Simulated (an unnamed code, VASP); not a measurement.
## One calculation of HgS, two programs

```
Hg S
1.0
     0.00000    2.72613    2.72613
     2.72613    0.00000    2.72613
     2.72613    2.72613    0.00000
Hg S
1 1
Cartesian
  0.0000 0.0000 0.0000
  2.7261 2.7261 2.7261
```

Measurements of this composition are mostly on another form, of space group No. 152.

Alike in both runs: functional PBEsol; k mesh 14 × 14 × 14; occupations gaussian, width 0.1 eV; no spin polarisation.

The unnamed code relaxed the structure, and its values are those at the end. VASP's run is a single point on that final structure, the one shown.

|  | VASP | unnamed code |
| --- | --- | --- |
| version | VASP 6.6.1 | unnamed code |
| potentials or method | VASP PAW PBE potentials, release 64 (Hg, S) | scalar-relativistic, plane waves, PAW |
| plane-wave cutoff (eV) | 520 | 420 |
| valence electrons in the cell | 18 | 26 |

VASP gave:

```
gap on the k mesh at the Fermi level (eV) : none
pressure (GPa)                            : 0.6
```

Question: What did the unnamed code give for the same quantities?

Answer: gap on the k mesh at the Fermi level (eV): none; pressure (GPa): 0.0.

A gap of «none» marks a metal or a gap that the smearing closes. The two sets of potentials don't hold the same shells in valence.

Caveats: the PAW data sets were made with another functional, which shifts forces and pressure a little (VASP). Spin-orbit coupling is left out, which matters for the levels of Hg.

Cost of the runs:

- unnamed code: 14 s of wall time on 1 thread of an Intel Xeon 6975P-C (Granite Rapids), started by `dft run input.yaml --threads 1 --pin off --max-ram 2560MiB --backend cpu --events-out ev --progress --plain --runs-dir out`.

Each time is that of a single run on a host shared with other jobs, which can slow it. The unnamed code's time covers its whole relaxation, of 6 steps. The unnamed code was a development build.
